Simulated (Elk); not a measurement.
## Mg: largest V_zz against volume scale

All results are calculated (Elk 11.2.3 patched). All-electron APW+lo DFT of a crystal at fixed atoms, scaled to volume_scale times the given cell; pressure positive in compression, energy less spherical unpolarised free atoms, largest_vzz the field gradient of largest size among the nuclei.

The cell before it is scaled or strained (space group P6/mmm, No. 191):
```
cell vectors (Å)
   3.0503     0.0000     0.0000
  -1.5251     2.6416     0.0000
   0.0000     0.0000     3.0448
atoms (fractions of the cell vectors)
Mg  0.00000  0.00000  0.00000
```

Settings of every row: method all-electron APW+lo; functional PBE; relativity scalar; k mesh 11x11x9; filling fermi-dirac; smearing width 0.0272 eV; radius times cutoff 8; density cutoff 16 1/bohr; wave l max 10; potential l max 7; inner l max 3; radial mesh scale 2; empty states per atom 8; radial step 4; loop limit 120; point nuclei yes; added local orbitals Mg d.

Atom:
```
element  start moment (sign of the seed field)  sphere radius (Å)
     Mg                                      0             1.1642
```

Limits: no gap: field gradients move with the k mesh; the cell comes from a prototype or a list of computed structures and needn't be the stable phase.

```
row  volume scale  V (Å³/atom)  largest V_zz (1e21 V/m^2)
  1          0.94       23.062                          ?
  2          0.96       23.553                      0.995
  3          0.98       24.043                      0.977
  4          0.99       24.289                      0.968
  5          1.01       24.779                      0.949
  6          1.02       25.025                       0.94
  7          1.04       25.515                      0.921
  8          1.06       26.006                      0.902
```

Question: what largest V_zz should row 1 give?

Worked fit of largest V_zz. Take t = volume scale − 1. The shown rows have t = -0.04, -0.02, -0.01, 0.01, 0.02, 0.04, 0.06. Their means are 0.0085714 and 0.9503 1e21 V/m^2; the sums about the means are S_tt = 0.007286 and S_ty = -0.006787, whose ratio is the slope. Least squares give largest V_zz = 0.9583 − 0.932 × t 1e21 V/m^2. The rows lie off it by -0.001, 0.000, 0.000, 0.000, 0.000, 0.000, 0.000. The withheld row has t = -0.06, so the fit gives 0.9583 − 0.932 × (-0.06) = 1.014 1e21 V/m^2.

The calculation gave 1.012 1e21 V/m^2. The fit lies 0.002 1e21 V/m^2 (1.8 % of the column's range) above it; its largest miss of a shown row is 0.001 1e21 V/m^2. This row lies beyond the range of the fit.

Cost: 8 timed runs behind this took 6.4 to 17 s of wall time each (median 11 s), on one thread of Arm Neoverse N1 or Intel Xeon 6975P-C (Granite Rapids). Launch command: `OMP_NUM_THREADS=1 elk`. The hosts were shared with other jobs, which can slow a run.
